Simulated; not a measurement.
Ta2Se: the effect of Hubbard term

Ta2Se:

```
Ta Se
1.0
     3.37500    0.00000    0.00000
     0.00000    3.37500    0.00000
     0.00000    0.00000    9.83200
Ta Se
4 2
Direct
  0.00000 0.50000 0.92240
  0.50000 0.00000 0.07760
  0.00000 0.50000 0.24470
  0.50000 0.00000 0.75530
  0.00000 0.50000 0.63350
  0.50000 0.00000 0.36650
```

Alike in all runs:

| Quantity | Value |
| --- | --- |
| Program | unnamed code |
| Task | band structure |
| Functional | r2SCAN |
| Potentials or basis | built-in PAW |
| Cutoff | 500 eV (not typed: the program's choice for these potentials) |
| k mesh | 8 × 8 × 3 |
| Occupations | fermi-dirac, width 0.05 eV |
| Spin | no spin polarisation |
| Path | [["G", "X", "M", "G", "Z", "R", "A", "Z"], ["X", "R"], ["M", "A"]] |
| Points for each segment of the path | 14 |
| Hubbard projectors | ortho-atomic (the default) |
| Double counting | fll (the default) |

One run gave: pressure 1.5 GPa; largest force 0.12 eV/Å. Which Hubbard term did it use?
A. Ta d U = 5 eV
B. Ta d U = 1 eV
C. Ta d U = 8 eV
D. Ta d U = 6 eV
E. Ta d U = 3 eV

B.

```tsv
Hubbard term	pressure (GPa)	largest force (eV/Å)
none	0.7	0.15
Ta d U = 1 eV	1.5	0.12
Ta d U = 2 eV	2.3	0.19
Ta d U = 3 eV	3.3	0.35
Ta d U = 4 eV	4.6	0.60
Ta d U = 5 eV	6.6	1.02
Ta d U = 6 eV	10.0	1.61
Ta d U = 8 eV	18.6	1.89
```

Caveats: the PAW data sets come from PBE, with cores solved anew for the run's functional, which leaves a small shift of forces and pressure; U without spin polarisation on a metal has little footing (some runs); forces of over 1 eV/Å show positions far from the minimum, so gaps and moduli don't describe the material at rest (some runs).

Wall times with 6 atoms in the input: r2SCAN+U band structure (7 runs), 49 to 69 s each; r2SCAN band structure, 57 s. They ran on 2 threads of Arm Neoverse V1. Launch command: `dft run input.yaml --threads 2 --pin off --max-ram 5632MiB --backend cpu --events-out ev --progress --plain --runs-dir out`. The times give a sense of scale, and aren't a controlled comparison. The hosts were shared with other jobs. The program was a development build.
